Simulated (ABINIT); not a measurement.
Runs of ABINIT 10.8.3 (patched build) on TaC. It takes space group Fm-3m (No. 225, cubic). Conventional cell: a = 4.446 Å, b = 4.446 Å, c = 4.446 Å, α = 90.00°, β = 90.00°, γ = 90.00°. Ta (site symmetry m-3m) is surrounded by 6 C at 2.22 Å. Around C (site symmetry m-3m) lie 6 Ta at 2.22 Å. 

| U | gap on the mesh (eV) | pressure (GPa) |
| --- | --- | --- |
| Ta d U = 0 eV | none | 6.6 |
| Ta d U = 6 eV | none | (a) |
| Ta d U = 8 eV | none | 29.7 |
| Ta d U = 4 eV | none | 17.7 |
| Ta d U = 2 eV | none | 12.1 |

Alike in all rows: task projected density of states; level PBE+U; potentials or basis JTH PAW PBE v2.0; no spin polarisation; cell as given; k mesh 10 × 10 × 10; cutoff (eV) 517; smearing fermi-dirac 0.05 eV.

**Question.** Estimate the missing entries.

**Answer.** (a) 23.6.

Caveats: U without spin polarisation on a metal has little footing; the U is typed as a test and isn't derived for this compound; the pressure on the cell as given is tens of GPa (some runs).

A k mesh can miss the band edges, and the runs leave out spin-orbit coupling on Ta.

A gap of «none» marks a metal or a gap under the smearing width.

Run times: 5 timed runs behind this (inputs of 2 atoms) needed 58 to 60 s of wall time each (median 59 s), on one thread of Arm Neoverse V2. Launch command: `abinit run.abi > log 2>&1`. The hosts were shared with other jobs, which can slow a run.
